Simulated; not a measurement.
Superlattices of relaxed bulk Mo (Im-3m, 15.78 Å³/atom, gap on the mesh 0.00 eV) and Ti in the same structure; m/n counts planes of the exchanged element, first for Mo. Cell and atoms are relaxed, and the formation energy counts from both relaxed end members.

Computed with an electronic-structure code, DFT PBE, scalar-relativistic, plane waves, PAW.

Cutoff 420 eV, Gaussian smearing of 0.10 eV, energies at zero smearing, symmetry of each start kept, no spin polarisation.

```
          start atoms k mesh formation energy (meV/atom) volume (Å³/atom)
3/3 along [111]      6   12×12×6                       -126.6             16.00
5/1 along [001]      6   12×12×4                       -108.6             15.81
1/5 along [111]      6   12×12×6                        -68.8             16.70
1/1 along [001]      2  12×12×12                        -82.9             15.86
```

Zero in every row: gap on the mesh (eV).

Spin polarisation was left out, and a magnetic state may lie lower.

Small energy differences in metals hang on the k mesh (about 10 mJ/m² or 1 to 2 meV/atom on the mesh of the relaxation).

Cost: 4 runs of about 9.2 core-minutes in all, on Intel Xeon Platinum 8488C (Sapphire Rapids) (shared hosts).